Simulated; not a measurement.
**Smearing, entropy and the zero-width energy in CaIn**

The calculation used DFT PBE, scalar-relativistic, plane waves, PAW.

```xyz
2
Lattice="3.8434 0.0000 0.0000 0.0000 3.8434 0.0000 0.0000 0.0000 3.8434" Properties=species:S:1:pos:R:3 pbc="T T T"
Ca    0.0000    0.0000    0.0000
In    1.9217    1.9217    1.9217
```

The plane-wave cutoff is 420 eV, the Γ-centred k-mesh is 12×12×12 and the spin treatment is unpolarised.

The same metal under several smearings of width σ, on one mesh. F is the free energy, TS the smearing's entropy term for the cell of 2 atoms, and E = F + TS. Gaussian occupations are ½ erfc[(ε − μ)/σ], and N counts both spins.

| rule | σ (eV) | F − F(narrowest) (meV/atom) | TS (meV/cell) |
| --- | --- | --- | --- |
| Fermi–Dirac | 0.05 | -2.765 | 8.764 |
| Fermi–Dirac | 0.1 | -8.998 | 32.634 |
| Fermi–Dirac | 0.3 | -76.256 | 318.332 |
| Fermi–Dirac | 0.5 | -227.395 | 986.441 |
| Gaussian | 0.02 | 0.000 | 0.774 |
| Gaussian | 0.05 | -0.633 | 2.292 |
| Gaussian | 0.1 | -1.917 | 5.723 |

Question: For a density of states N (both spins) that is flat over the smeared range, TS = Nσ²/2 (Gaussian) and (π²/3)Nσ² (Fermi–Dirac). What N does each run give?

Answer:
```csv
rule,σ (eV),N (states/eV a cell)
Fermi–Dirac,0.05,1.07
Fermi–Dirac,0.1,0.99
Fermi–Dirac,0.3,1.08
Fermi–Dirac,0.5,1.20
Gaussian,0.02,3.87
Gaussian,0.05,1.83
Gaussian,0.1,1.14
```

Equal entropy needs σ_Gauss = π√(2/3) σ_FD = 2.57 σ_FD, so a Fermi–Dirac width acts like a Gaussian one 2.57 times as large. At moderate widths N lies between 0.99 and 1.83. The drift shows structure in the density of states within the smeared window (a rise with width points to a dip at the Fermi level, a fall to a peak or a steep flank), or a mesh too coarse for the narrower widths. At the narrowest widths only the few mesh levels within σ of μ count, so N can scatter there.

Question: To second order F = E0 − TS/2 and E = E0 + TS/2. How well does E0 = (E + F)/2 undo the smearing?

Answer:
```
       rule  σ (eV) F − E0(narrowest) (meV/atom) (E + F)/2 − E0(narrowest) (meV/atom)
Fermi–Dirac    0.05                         -2.96                                 -0.77
Fermi–Dirac     0.1                         -9.19                                 -1.03
Fermi–Dirac     0.3                        -76.45                                  3.13
Fermi–Dirac     0.5                       -227.59                                 19.02
   Gaussian    0.02                         -0.19                                  0.00
   Gaussian    0.05                         -0.83                                 -0.25
   Gaussian     0.1                         -2.11                                 -0.68
```

At Fermi–Dirac 0.1 eV the free energy is off by -9.19 meV/atom and the mean by -1.03. What remains is of order σ⁴ plus the mesh error of the narrowest run, which is no exact reference. Forces and stress are derivatives of F, not of E0, so they keep the σ² error.

6 further runs of this set aren't shown, and 6 didn't finish or converge.

Timing: 7 timed runs behind this (PBE single point; inputs of 2 atoms) took 2.4 to 3.4 s of wall time each (median 2.7 s), on 2 threads (processor not recorded). The program was a development build.
